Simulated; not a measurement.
Clean, relaxed (001) surface of CoPtO$_{2}$, space group R-3m (No. 166) (top face towards +c; atoms held fixed, by place in the list: 1, 2, 3, 4):

```yaml
crystal:
  lattice:
    - [2.81018, 0.00000, 0.00000]
    - [-1.40509, 2.43369, 0.00000]
    - [0.00000, 0.00000, 26.81154]
  atoms:
    - { symbol: O, position: [0.00000, 0.00000, 0.31703] }
    - { symbol: Co, position: [0.33333, 0.66667, 0.35295] }
    - { symbol: O, position: [0.66667, 0.33333, 0.38888] }
    - { symbol: Pt, position: [0.66667, 0.33333, 0.46296] }
    - { symbol: O, position: [0.66667, 0.33333, 0.53744] }
    - { symbol: Co, position: [0.00000, 0.00000, 0.57401] }
    - { symbol: O, position: [0.33333, 0.66667, 0.60987] }
    - { symbol: Pt, position: [0.33333, 0.66667, 0.68664] }
```

Theory: DFT PBEsol, scalar-relativistic, plane waves, PAW. Settings: cutoff 420 eV, Γ-centred mesh 12×12×1 on the computed 8-atom cell, Gaussian smearing of 0.10 eV; no spin polarisation. A dipole correction removes the field between periodic images along c.

The adsorption energy is E(slab + adsorbate) − E(slab) − E(free adsorbate, spin-polarised where open-shell). With the adsorbate the cell is lengthened along c to keep the vacuum.

Question: O (atom) is put on the top face (one adsorbate per 6.8 Å²) at each of these sites and relaxed. Order them from strongest to weakest binding.
A. top (Pt) at (0.33, 0.67)
B. hollow (Pt-Pt-Pt) at (0.00, 0.00)

Answer: A (-4.05 eV), B (-3.57 eV).

Each end is the local minimum or symmetric point that its start leads to. This ideal cut is polar: the work functions of its two faces differ by 2.2 eV. Real polar faces reconstruct or get covered, and then bind electron donors or acceptors far more weakly.

Spin polarisation was left out, and a magnetic state may lie lower.

Cost: 3 runs of about 16 core-minutes in all, on Intel Xeon Processor @ 2.50GHz (Skylake/Cascade Lake) (shared hosts).